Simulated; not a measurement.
A run of the program:

input.yaml

```yaml
crystal:
  lattice:
    - [4.16993733, 0.0, 0.0]
    - [0.0, 4.16993733, 0.0]
    - [0.0, 0.0, 4.16993733]
  atoms:
    - { symbol: Ti, position: [0.0, 0.5, 0.5] }
    - { symbol: Ti, position: [0.5, 0.0, 0.5] }
    - { symbol: Ti, position: [0.5, 0.5, 0.0] }
    - { symbol: Al, position: [0.0, 0.0, 0.0] }
    - { symbol: C, position: [0.5, 0.5, 0.5] }
hamiltonian:
  xc: pbe
  pseudopotentials: { kind: paw }
kpoints:
  mp_grid: { grid: [5, 5, 5] }
  band_path:
    path:
      - [[0.0, 0.0, 0.0], [0.0, 0.5, 0.0], [0.5, 0.5, 0.0], [0.0, 0.0, 0.0], [0.5, 0.5, 0.5], [0.0, 0.5, 0.0]]
      - [[0.5, 0.5, 0.0], [0.5, 0.5, 0.5]]
    npoints: 14
scf:
  occupations: { method: fermi_dirac, width: 0.05 }
  n_extra_bands: 12
output:
  forces: true
  stress: true
  eigenvalues: true
  fatbands: false
```

Potentials or basis: built-in PAW.

Run with:

```bash
$ dft run input.yaml --threads 2 --pin off --max-ram 5632MiB --backend cpu --events-out ev --progress --plain --runs-dir out
```

Hardware: 2 threads of Arm Neoverse V2, with other jobs on the host.

Q: How long does it take, and how much memory?

A: Run time: 3 s on 2 threads of Arm Neoverse V2, on a shared host, peak memory 0.36 GiB. Counts: scf iterations 6, plane waves 1365, k points 10, bands 34.
